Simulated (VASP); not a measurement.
MgSe:

```xyz
4
Lattice="4.2215 0.0000 0.0000 -2.1107 3.6559 0.0000 0.0000 0.0000 6.8167" Properties=species:S:1:pos:R:3 pbc="T T T"
Se    0.0000    2.4373    2.5678
Se    2.1107    1.2186    5.9761
Mg    0.0000    2.4373    6.8052
Mg    2.1107    1.2186    3.3969
```

The cell comes from a database or a generator and needn't be the stable form of this composition.

```yaml
Program: VASP 6.6.1
Task: single point
Functional: PBE
Potentials_or_basis: VASP PAW PBE potentials, release 64 (Se, Mg)
Cutoff: 900 eV
k_mesh: 8 × 8 × 4
Occupations: gaussian, width 0.02 eV
Spin: no spin polarisation
```

On this cell: pressure 1.1 GPa; largest force 0.010 eV/Å; band gap on the k mesh 2.66 eV, direct.

The same run follows on a disturbed copy (grid = ENCUT=900 k=8x8x4 ISMEAR=0 SIGMA=0.02 PREC=Accurate EDIFF=1e-08 LREAL=False ADDGRID=False LASPH=True; atoms moved at random, drawn with an rms of 0.1 Å):

```
Se Mg
1.0
     4.22147    0.00000    0.00000
    -2.11073    3.65590    0.00000
     0.00000    0.00000    6.81672
Se Mg
2 2
Direct
  0.33985 0.66349 0.37945
  0.64686 0.33288 0.86607
  0.30434 0.65736 0.00934
  0.67739 0.34259 0.49128
```

**Question.** What changes?

**Answer.** The energy moves by +14.6 meV/atom; pressure 1.1 GPa; largest force 0.643 eV/Å; band gap on the k mesh 2.48 eV, direct.

Forces on the atoms (eV/Å):
```
Se  -0.098  0.231 -0.058
Se  -0.041 -0.116  0.499
Mg   0.099  0.121 -0.624
Mg   0.040 -0.236  0.183
```

Stress tensor (GPa, compression positive):
```
 1.32 -0.15  0.15
-0.15  0.26 -0.09
 0.15 -0.09  1.81
```

Cost: of two timed runs behind this (PBE single point; inputs of 4 atoms), the shorter needed 1.7 min of wall time and the longer 7.3 min, on one MPI rank of Intel Xeon Platinum 8259CL (Skylake/Cascade Lake). Launch command: `mpirun -np 1 vasp_std > vasp.out`. The hosts were shared with other jobs.
